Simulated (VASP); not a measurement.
AgI: single point with PBE

The system is AgI.

```
I Ag
1.0
     0.00000    3.12509    3.12509
     3.12509    0.00000    3.12509
     3.12509    3.12509    0.00000
I Ag
1 1
Direct
  0.50000 0.50000 0.50000
  0.00000 0.00000 0.00000
```

Measurements of this composition are mostly on another form, of space group No. 229.

The cell isn't the ideal one: volume scaled by 1.04.

```
Program                : VASP 6.6.1
Task                   : single point
Functional             : PBE
Potentials or basis    : VASP PAW PBE potentials, release 64 (I, Ag)
Cutoff                 : 520 eV
k mesh                 : 8 × 8 × 8
Occupations            : fermi-dirac, width 0.05 eV
Spin                   : no spin polarisation
Dipole correction      : no
Further INCAR settings : ALGO = Normal; EDIFF = 1e-06; NBANDS = 16
```

| Item | Value |
| --- | --- |
| Pressure | -1.4 GPa |
| Band gap on the k mesh | 0.84 eV, indirect (least direct gap 2.13 eV) |

Levels at points of the mesh, in eV from the valence-band top:
```
           k point  band 6  band 7  band 8  band 9  band 10  band 11  band 12  band 13
(0.00, 0.00, 0.00)   -2.91   -1.17   -1.17   -1.17     0.96     8.19     8.19     8.19
(0.50, 0.00, 0.00)   -2.73   -2.42    0.00    0.00     3.53     5.49     5.49     5.64
(0.50, 0.50, 0.00)   -2.66   -2.53   -2.14   -2.14     0.84     5.74     9.02     9.68
```

Run time: 20 s on 1 thread of Intel(R) Xeon(R) 6975P-C (Granite Rapids), with other jobs on the host, peak memory 0.21 GiB.

Caveat: spin-orbit coupling is left out, which moves the levels of the heavy elements. A k mesh can miss the band edges.
